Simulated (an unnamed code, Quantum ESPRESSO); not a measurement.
**Equation of state of MnRh under PBEsol**

The structure is cubic, space group Pm-3m (No. 221). Conventional cell: a = 3.044 Å, b = 3.044 Å, c = 3.044 Å, α = 90.00°, β = 90.00°, γ = 90.00°. Rh (site symmetry m-3m) is surrounded by 8 Mn at 2.64 Å. Mn (site symmetry m-3m) is surrounded by 8 Rh at 2.64 Å.

The cell was scaled at fixed shape and fractions and run with the unnamed code, all-electron LAPW, scalar-relativistic; PBEsol, k mesh 9 × 9 × 9 on the cell of 2 atoms, fermi-dirac occupations of 0.05 eV, collinear spin, ferromagnetic start, no spin-orbit coupling. Energies are those that the program minimises, any entropy of the smearing included. For a metal such a mesh isn't converged to the digits shown. The magnetic state is the one that the start led to, which needn't be the lowest.

```tsv
V (Å³/atom)	energy over the lowest row (meV/atom)
13.2566	0.00
13.5386	1.70
13.8207	10.57
14.1028	25.66
14.3848	46.27
14.6669	?
14.9489	101.70
```

Fit the third-order Birch-Murnaghan form, give V0, B0 and B′, and predict the energy left open.

With y = (V0/V)^(2/3), E = E0 + (9 V0 B0/16) [(y - 1)³ B′ + (y - 1)² (6 - 4y)]. Least squares through the rows shown give V0 = 13.3322 Å³/atom, E0 = -0.29 meV, B0 = 208.0 GPa (1 eV/Å³ = 160.218 GPa) and B′ = 4.81, with a largest miss of 0.02 meV. At V = 14.6669 the form with these constants gives 71.82 meV; the run gave 71.81 meV an atom. Other set-ups at this level, from all their volumes (Å³/atom, GPa): Quantum ESPRESSO, GBRV 1.5 PBEsol: V0 13.360, B0 207.3.

Wall-clock times with 2 atoms in the input: PBEsol equation of state in the unnamed code, 96 s on 2 threads of Intel Xeon Platinum 8375C (Ice Lake). Each time covers all that its run computed. The hosts were shared with other jobs. The unnamed code was a development build. The version of Quantum ESPRESSO was 7.5.
